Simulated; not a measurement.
**Polymorphs of AlBW**

All numbers below come from DFT PBE, scalar-relativistic, plane waves, PAW. Settings: cutoff 420 eV, Γ-centred meshes spaced at most about 0.3 Å⁻¹, and about 0.25 Å⁻¹ or finer for metals (2π included), Gaussian smearing. No spin polarisation.

The zero of energy is the elements' standard structures at the same level; no fitted shifts are applied.

Temperature and zero-point effects are left out. Larger cells and other orderings weren't all tried, so the list isn't exhaustive. These runs have no spin–orbit coupling, which can matter for W.

Invented guesses and database cells were relaxed alike, and ends that match in structure were merged. ΔE counts from the first row. Coordination counts B atoms around Al and W (those within 1.25 times the shortest such distance or 1.15 times the sum of covalent radii; the shortest distance is added where it is long for a bond). The ends were matched against large subsets of the Crystallography Open Database and the Materials Project, so a missing match doesn't prove that a structure is unreported.

| # | reached from | type and space group | atoms | Å³/atom | coordination | ΔE (meV/atom) | gap on mesh (eV) | in databases | checks |
| --- | --- | --- | --- | --- | --- | --- | --- | --- | --- |
| 1 | a cell as deposited in COD | Cmcm (No. 63) | 6 | 11.7 | Al 1, W 6 | 0 | 0.00 | COD | no imaginary mode at Γ (other wave vectors untested) |
| 2 | LiBeAs type (P4/nmm) | P4/nmm (No. 129) | 6 | 12.7 | Al 4 from 3.8 Å, W 4 | 442 | 0.00 | no match | - |
| 3 | random cell | P4/mmm (No. 123) | 3 | 13.2 | Al 2, W 4 | 476 | 0.00 | no match | - |
| 4 | random cell | P-6m2 (No. 187) | 6 | 13.0 | Al 3, W 3 | 555 | 0.00 | no match | - |
| 5 | random cell | P6_3/mmc (No. 194) | 6 | 15.7 | Al 2, W 3 | 985 | 0.00 | no match | - |
| 6 | random cell | Pmmm (No. 47) | 3 | 16.7 | Al 2, W 8 from 3.4 Å | 2145 | 0.00 | no match | - |

The lowest: Space group Cmcm (No. 63), orthorhombic, a = 3.220 Å, b = 13.993 Å, c = 3.122 Å. Around Al lie 1 B at 2.32 Å, 4 Al at 2.64 Å, 4 W at 2.72 Å and 1 W at 2.94 Å; B is surrounded by 2 B at 1.83 Å, 1 Al at 2.32 Å and 6 W at 2.37–2.38 Å; W is surrounded by 6 B at 2.37–2.38 Å, 4 Al at 2.72 Å, 1 Al at 2.94 Å and 6 W at 2.97–3.22 Å. Its energy over the elements is −0.30 eV/atom. It is a structure that the Crystallography Open Database (COD) lists.

```cif
data_structure
_symmetry_space_group_name_H-M 'Cmcm'
_symmetry_Int_Tables_number 63
_cell_length_a 3.2198
_cell_length_b 13.9928
_cell_length_c 3.1221
_cell_angle_alpha 90.000
_cell_angle_beta 90.000
_cell_angle_gamma 90.000
_cell_volume 140.66
loop_
_atom_site_label
_atom_site_type_symbol
_atom_site_symmetry_multiplicity
_atom_site_Wyckoff_symbol
_atom_site_fract_x
_atom_site_fract_y
_atom_site_fract_z
_atom_site_occupancy
Al1 Al 4 c 0.00000 0.30010 0.75000 1
B1 B 4 c 0.00000 0.46594 0.75000 1
W1 W 4 c 0.50000 0.40983 0.25000 1
```

The second: Space group P4/nmm (No. 129), tetragonal, a = 2.935 Å, c = 8.867 Å. Al has 4 W at 2.72 Å, 4 Al at 2.75 Å and 4 Al at 2.94 Å; B has 4 B at 2.08 Å and 4 W at 2.30 Å; W is surrounded by 4 B at 2.30 Å, 4 Al at 2.72 Å and 4 W at 2.94 Å. Counting B atoms around Al and W, the first has Al 1, W 6 and the second has Al 4 from 3.8 Å, W 4. The first holds B–B chains (shortest 1.83 Å); in the second the shortest B–B distance is 2.08 Å, near bonding range too. Shaken at random and relaxed again, row 1 came back. Cells without such a test can be saddle points.

```cif
data_structure
_symmetry_space_group_name_H-M 'P 1'
_symmetry_Int_Tables_number 1
_cell_length_a 2.9352
_cell_length_b 2.9352
_cell_length_c 8.8672
_cell_angle_alpha 90.000
_cell_angle_beta 90.000
_cell_angle_gamma 90.000
_cell_volume 76.40
loop_
_atom_site_label
_atom_site_type_symbol
_atom_site_fract_x
_atom_site_fract_y
_atom_site_fract_z
_atom_site_occupancy
Al1 Al 0.00000 0.50000 0.39805 1
Al2 Al 0.50000 0.00000 0.60195 1
B1 B 0.00000 0.00000 0.00000 1
B2 B 0.50000 0.50000 0.00000 1
W1 W 0.00000 0.50000 0.80043 1
W2 W 0.50000 0.00000 0.19957 1
```

Some candidate types were left out of the draw beforehand, so a known form may be missing.
